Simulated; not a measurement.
## AgPd: what changed settings do

All trials start from this input:

```yaml
crystal:
  lattice:
    - [1.4119428162, 0.815185565, 4.6343553347]
    - [-1.4119428162, 0.815185565, 4.6343553347]
    - [0.0, -1.6303711301, 4.6343553347]
  atoms:
    - { symbol: Ag, position: [0.0, 0.0, 0.0] }
    - { symbol: Pd, position: [0.5, 0.5, 0.5] }
basis:
  ecutwfc: 420
kpoints:
  mp_grid: { grid: [6, 6, 6] }
hamiltonian:
  xc: pbe
scf:
  occupations: { method: gaussian, width: 0.1 }
output:
  forces: true
  stress: true
  eigenvalues: true
```

Command:

```bash
dft run input.yaml --threads 1 --pin off --max-ram 1331MiB --backend cpu --events-out ev --progress --plain --runs-dir out
```

The run converges in 7 SCF iterations on 32 irreducible k-points: pressure 3.09 GPa, no gap.

The inputs are trials, many of them unsound on purpose. Their numbers show the effect of the settings and aren't properties of the material. Each trial's input is given as a difference from the reference's; energies are extrapolated to zero smearing where there is one, and pressure is positive in compression. Charged cells sit in a uniform background, and their pressures hang on that convention.

Trial 1:

```diff
 basis:
-  ecutwfc: 420
+  ecutwfc: "30 Ry"
```

What does the program give?

The run converges in 7 SCF iterations on 32 irreducible k-points: energy 0.25 meV per atom above the reference, pressure 3.09 GPa, no gap. It warns that the cutoff lies under the recommended one, 420 eV for these potentials.

Trial 2:

```diff
 basis:
-  ecutwfc: 420
+  ecutwfc: 190
 scf:
-  occupations: { method: gaussian, width: 0.1 }
+  occupations: { method: methfessel_paxton, width: 0.015 }
+  max_iter: 300
```

How does this run end?

The run converges in 9 SCF iterations on 32 irreducible k-points: energy 16.21 eV per atom above the reference, pressure -11.23 GPa (unreliable at so low a cutoff), no gap. It warns that the cutoff lies under the recommended one, 420 eV for these potentials.

Trial 3:

```diff
 scf:
+  n_extra_bands: 0
+  max_iter: 88
```

How does this run end?

The program refuses the input:

```text
Error: inconsistent input (scf.n_extra_bands, scf.occupations.method): n_bands = 19 leaves no empty band above the 19 bands per channel that the deck's 37 electrons occupy, and the occupations search for the Fermi level (a smearing at a finite width, or tetrahedra): a level found among occupied bands alone can fill a metal as an insulator …
```

Trial 4 (volume scaled):

```diff
 crystal:
   lattice:
-    - [1.4119428162, 0.815185565, 4.6343553347]
-    - [-1.4119428162, 0.815185565, 4.6343553347]
-    - [0.0, -1.6303711301, 4.6343553347]
+    - [1.4835531312, 0.8565297996, 4.8693985966]
+    - [-1.4835531312, 0.8565297996, 4.8693985966]
+    - [0.0, -1.7130595993, 4.8693985966]
 hamiltonian:
-  xc: pbe
+  xc: pw92
+  hubbard: { sites: [{ species: Pd, l: d, u_eff: 1.7 }] }
```

What happens?

The run converges in 9 SCF iterations on 32 irreducible k-points: pressure -21.32 GPa, no gap. It warns that the count of filled bands differs between k-points. Under a U the state reached may not be the lowest.

Trial 5:

```diff
 crystal:
   lattice:
-    - [1.4119428162, 0.815185565, 4.6343553347]
-    - [-1.4119428162, 0.815185565, 4.6343553347]
-    - [0.0, -1.6303711301, 4.6343553347]
+    - [1.3845894103, 0.7993930687, 4.5445745014]
+    - [-1.3845894103, 0.7993930687, 4.5445745014]
+    - [0.0, -1.5987861375, 4.5445745014]
 basis:
-  ecutwfc: 420
+  ecutwfc: 630
 scf:
-  occupations: { method: gaussian, width: 0.1 }
+  occupations: { method: cold, width: 0.0074 }
+  max_iter: 61
+md:
+  n_steps: 4
+  timestep: 1.0
+  ensemble: nvt_langevin
```

What happens?

The program refuses the input:

```text
Error: invalid value for `md.temperature`: is required — the nvt_* ensembles, npt_langevin and the maxwell_boltzmann velocity draw need a target temperature in K
```

Next try, with these keys changed back:

```diff
-md:
-  n_steps: 4
-  timestep: 1.0
-  ensemble: nvt_langevin
```

The run converges in 6 SCF iterations on 32 irreducible k-points: energy 42.7 meV per atom above the reference, pressure 13.17 GPa, no gap.

Trial 6:

```diff
+total_charge: -0.1
 kpoints:
-  mp_grid: { grid: [6, 6, 6] }
+  mp_grid: { grid: [3, 3, 3] }
 output:
+  efg: {}
```

How does this run end?

The run converges in 9 SCF iterations on 6 irreducible k-points: pressure 4.43 GPa (with the neutralising background of the charged cell), no gap. It warns that field gradients leave spin–orbit coupling out.

Trial 7 (origin moved):

```diff
 crystal:
   atoms:
-    - { symbol: Ag, position: [0.0, 0.0, 0.0] }
-    - { symbol: Pd, position: [0.5, 0.5, 0.5] }
+    - { symbol: Ag, position: [0.746, 0.826, 0.513] }
+    - { symbol: Pd, position: [1.246, 1.326, 1.013], spin: 1.0 }
 basis:
-  ecutwfc: 420
+  ecutwfc: "26 Ry"
 kpoints:
-  mp_grid: { grid: [6, 6, 6] }
+  mp_grid: { grid: [7, 2, 1] }
 scf:
-  occupations: { method: gaussian, width: 0.1 }
+  occupations: { method: cold, width: "0.01 Ry" }
+  lower_state_search: "off"
 output:
+  populations: true
+magnetization:
+  spin_polarized: true
```

What happens?

The run converges in 17 SCF iterations on 8 irreducible k-points: energy 310 meV per atom above the reference, pressure 6.33 GPa, no gap, cell moment 0.00 μB. It warns that the cutoff lies under the recommended one, 420 eV for these potentials; that the starting moments were lost; that the state wasn't tested for a lower one; that the mesh lowers the symmetry.

Trial 8:

```diff
 basis:
+  precision: f64
 kpoints:
-  mp_grid: { grid: [6, 6, 6] }
+  mp_grid: { grid: [3, 3, 3], shift: [0.5, 0.5, 0.5] }
 hamiltonian:
-  xc: pbe
+  xc: pbesol
+  hubbard:
+    sites: [{ species: Pd, l: d, u: 4.8, j: 0.96 }]
+    projectors: atomic
 scf:
-  occupations: { method: gaussian, width: 0.1 }
+  occupations: { method: gaussian, width: 0.025 }
 output:
+  dos: {}
```

How does this run end?

The run converges in 9 SCF iterations on 6 irreducible k-points: pressure -1.21 GPa, no gap. It warns that the count of filled bands differs between k-points.

Trial 9 (origin moved):

```diff
 crystal:
   atoms:
-    - { symbol: Ag, position: [0.0, 0.0, 0.0] }
-    - { symbol: Pd, position: [0.5, 0.5, 0.5] }
+    - { symbol: Ag, position: [0.036, 0.595, 0.83] }
+    - { symbol: Pd, position: [0.536, 1.095, 1.33] }
 basis:
+  precision: f64
 kpoints:
-  mp_grid: { grid: [6, 6, 6] }
+  mp_grid: { grid: [3, 3, 3], shift: [0.25, 0.25, 0.25] }
 scf:
-  occupations: { method: gaussian, width: 0.1 }
+  occupations: { method: cold, width: 0.0016 }
+  mixing: { algorithm: anderson }
+  max_iter: 73
```

What does the program give?

The run converges in 11 SCF iterations on 10 irreducible k-points: energy 214 meV per atom above the reference, pressure 5.39 GPa, no gap.

Trial 10:

```diff
 basis:
-  ecutwfc: 420
+  ecutwfc: "22 Ha"
+  xc_grid: 3
 kpoints:
-  mp_grid: { grid: [6, 6, 6] }
+  mp_grid: { kspacing: 0.65 }
 hamiltonian:
-  xc: pbe
+  xc: rpbe
+  hubbard:
+    sites: [{ species: Pd, l: d, u_eff: 2.9 }]
+    projectors: ortho-atomic
 scf:
+  n_extra_bands: 5
+  max_iter: 30
+  convergence: { dr2_threshold: "1e-10 eV" }
```

What happens?

The run converges in 12 SCF iterations on 19 irreducible k-points: pressure 9.25 GPa, no gap. It warns that the count of filled bands differs between k-points.

Run times: 10 of the runs behind this (inputs of 2 atoms) needed 2.2 to 7.5 s of wall time each (median 3.4 s), on one thread (processor not recorded). Of these: PBEsol+U single point, 2.2 s; PBE single point (7 runs), 2.4 to 4.2 s each; RPBE+U single point, 5.5 s. Each time covers all that its run computed. The program was a development build.
